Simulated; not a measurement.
Stiffness of compounds in space group P6_3mc

Method: DFT, PBE, all-electron LAPW, scalar-relativistic.

All compounds have space group P6_3mc with 4 atoms in the primitive cell. V0, B0 and B0′ come from third-order Birch–Murnaghan fits to pressures at five volumes, with shape and internal coordinates held; prototypes and MP cells needn't be known phases. No run is spin-polarised.

Spin–orbit coupling is left out, though it moves levels of the heavy atoms by tenths of an eV or more.

AlN: Al 2b (0.333 0.667 0.000), N 2b (0.333 0.667 0.385); shape as in a = 3.11 Å, b = 3.11 Å, c = 4.98 Å, α = 90.00°, β = 90.00°, γ = 120.00°; COD 9008860, reported; 11×11×6 mesh, smearing 0.02 eV; no spin
CuI: Cu 2b (0.333 0.667 0.000), I 2b (0.333 0.667 0.385); shape as in a = 4.31 Å, b = 4.31 Å, c = 7.09 Å, α = 90.00°, β = 90.00°, γ = 120.00°; COD 9008867, reported; 11×11×6 mesh, smearing 0.03 eV; no spin
CdTe: Cd 2b (0.333 0.667 0.000), Te 2b (0.333 0.667 0.375); shape as in a = 4.63 Å, b = 4.63 Å, c = 7.60 Å, α = 90.00°, β = 90.00°, γ = 120.00°; MP-relaxed cell mp-12779; 8×8×4 mesh, smearing 0.01 eV; no spin
MgTe: Mg 2b (0.333 0.667 0.000), Te 2b (0.333 0.667 0.370); shape as in a = 4.54 Å, b = 4.54 Å, c = 7.39 Å, α = 90.00°, β = 90.00°, γ = 120.00°; COD 1538744, reported; 9×9×5 mesh, smearing 0.03 eV; no spin
CdS: Cd 2b (0.333 0.667 0.000), S 2b (0.333 0.667 0.385); shape as in a = 4.13 Å, b = 4.13 Å, c = 6.75 Å, α = 90.00°, β = 90.00°, γ = 120.00°; COD 9008862, reported, may be off; 7×7×4 mesh, smearing 0.01 eV; no spin
CuCl: Cu 2b (0.333 0.667 0.000), Cl 2b (0.333 0.667 0.385); shape as in a = 3.91 Å, b = 3.91 Å, c = 6.42 Å, α = 90.00°, β = 90.00°, γ = 120.00°; COD 9008865, reported; 12×12×7 mesh, smearing 0.03 eV; no spin

| compound | V0 (Å³/atom) | B0 (GPa) | B0′ |
| --- | --- | --- | --- |
| AlN | ? | ? | 3.9 |
| CuI | 28.21 | 38 | 5.2 |
| CdTe | 36.28 | 35 | 4.7 |
| MgTe | 34.51 | 34 | 4.1 |
| CdS | 26.10 | 53 | 4.5 |
| CuCl | ? | 48 | 5.1 |

Problem. What belongs in the row "AlN", column "B0 (GPa)"?

Solution. 193.

Problem. What belongs in the row "CuCl", column "V0 (Å³/atom)"?

Solution. 20.05.

Problem. Give the missing entry: row "AlN", column "V0 (Å³/atom)".

Solution. 10.64.

Run times: 54 timed runs behind this (inputs of 4 atoms) took 19 s to 6.3 min of wall time each (median 68 s), on one thread of various Arm Neoverse and Intel Xeon processors (where recorded). Launch command of the longest: `dft run input.yaml --threads 1 --pin off --max-ram 3072MiB --backend cpu --events-out ev --progress --plain --runs-dir out`. Some hosts were shared, and the program was a development build.
